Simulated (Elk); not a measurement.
# Zn L3-edge absorption of Zn

```
Zn
1.0
     2.61436    0.00000    0.00000
    -1.30718    2.26410    0.00000
     0.00000    0.00000    4.87316
Zn
2
Direct
  0.33333 0.66667 0.25000
  0.66667 0.33333 0.75000
```

Atoms are numbered in the order listed.

The cell is the one relaxed in the Materials Project (mp-79), not relaxed further here; entries there can be hypothetical.

Level of theory: Elk 11.2.3 with local patches, DFT, PBE, all-electron APW+lo, Dirac cores, scalar-relativistic bands with second-variational spin-orbit coupling.

The runs use a Γ-centred 14×14×7 k mesh, Fermi–Dirac smearing of 0.272 eV, R·Kmax = 8 on the mean sphere radius, lmax = 10, no spin polarisation; no run of a second program bears this one out, and levels, gaps and moments can depend on Elk's basis and start; second-variational spin–orbit splittings of p shells run somewhat low.

The Zn 2p shell is put among the bands by a local orbital, and Im ε is summed over dipole transitions between independent particles: no core hole and no many-body shifts, Lorentzian width 0.27 eV, then smoothed by a Gaussian of σ = 0.45 eV. The mean is that of the xx, yy and zz components. Energies count from the threshold (the core level to the lowest empty state), 993 eV on the Kohn–Sham scale; measured edges lie higher. Transitions from the deeper spin–orbit partner start 23.5 eV higher and lie outside the range shown. Heights depend on the basis, and the smearing of the occupations adds weight just under the threshold. Peak positions grow less certain, by 1 to 2 eV, past some 12 eV over an onset, and fine ripples come from the finite k mesh.

Q: Where do the distinct peaks (prominence of 5 units or more within the range shown) of the orientation-averaged spectrum lie (height, with the largest as 100)?

A: 1.8 eV (75), 7.2 eV (73), 17.2 eV (100).

Q: Tabulate the spectrum, scaled to 100 at the maximum of the mean.

A: 
```tsv
E − threshold (eV)	mean	E ∥ x	E ∥ y	E ∥ z
-1.3	6	6	6	6
-0.3	23	24	24	21
0.8	56	58	58	52
1.8	75	78	78	70
2.9	72	73	73	69
4.0	67	67	67	66
5.0	62	64	64	59
6.1	68	69	69	66
7.2	73	73	73	73
8.2	68	69	69	67
9.3	70	70	70	69
10.4	68	69	69	67
11.4	60	61	61	58
12.5	55	56	56	53
13.6	54	54	54	52
14.6	80	79	79	81
15.7	88	87	87	90
16.7	97	95	95	101
17.8	95	91	91	101
```

Cost: the Elk run behind this (2 atoms in its input) took 4.1 min of wall time on one thread (processor not recorded). Launch command: `OMP_NUM_THREADS=1 elk`.
